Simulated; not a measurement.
ZrS2 under changes of volume

One of the cells (23.763 Å³/atom); the others are scaled copies at fixed shape and fractional positions:

```xyz
3
Lattice="3.6914 0.0000 0.0000 -1.8457 3.1968 0.0000 0.0000 0.0000 6.0411" Properties=species:S:1:pos:R:3 pbc="T T T"
Zr    0.0000    0.0000    0.0000
S     0.0000    2.1312    1.4372
S     1.8457    1.0656    4.6038
```

The cell is a database's computed one.

| Item | Value |
| --- | --- |
| Program | unnamed code |
| Functional | r2SCAN |
| Potentials or basis | all-electron LAPW, scalar-relativistic |
| Cutoff | 201 eV (chosen from the basis error) |
| Basis error allowed | 0.002 eV/atom |
| k mesh | 8 × 8 × 5 |
| Occupations | fermi-dirac, width 0.05 eV |
| Spin | no spin polarisation |

| volume (Å³/atom) | energy over the lowest point (meV/atom) | pressure (GPa) | gap on the mesh (eV) | largest force (eV/Å) |
| --- | --- | --- | --- | --- |
| 22.337 | ? | ? | ? | ? |
| 22.813 | 12.00 | 4.2 | 1.34 | 0.492 |
| 23.288 | 2.93 | 2.0 | 1.35 | 0.228 |
| 23.763 | 0.00 | 0.0 | 1.36 | 0.018 |
| 24.238 | 2.65 | -1.8 | 1.37 | 0.246 |
| 24.714 | 10.34 | -3.4 | 1.38 | 0.459 |
| 25.189 | 22.59 | -4.8 | 1.38 | 0.657 |

Q: What does the run at 22.337 Å³/atom give?

A: Energy over the lowest point 27.92 meV/atom; pressure 6.6 GPa; gap on the mesh 1.32 eV; largest force 0.776 eV/Å.

Worked out: A Birch-Murnaghan fit of order 3 (a polynomial in V^(-2/3)) to the other rows has its minimum at 23.77 Å³/atom with B0 = V·E''(V) = 94 GPa and B' = 4.0 at fixed shape and positions, which overstates the stiffness. It gives 27.91 meV/atom at 22.337 Å³/atom, against the run's 27.92, and -dE/dV = 6.6 GPa, against 6.6. A straight line through the other rows of the gap, of slope 0.433 eV per unit of ln V, extrapolates to 1.33 eV, against the run's 1.32.

Energies are extrapolated to zero smearing.

Caveats: an odd mesh through Γ misses points on the zone boundary, where band edges often lie. Spin-orbit coupling on Zr is left out.

Cost: 7 timed runs behind this (r2SCAN single point; inputs of 3 atoms) needed 16 to 20 s of wall time each (median 19 s), on 2 threads of AMD EPYC 7R43 (Zen 3). Launch command: `dft run input.yaml --threads 2 --pin off --max-ram 8192MiB --backend cpu --events-out ev --progress --plain --runs-dir out`. The hosts were shared, and the program was a development build.
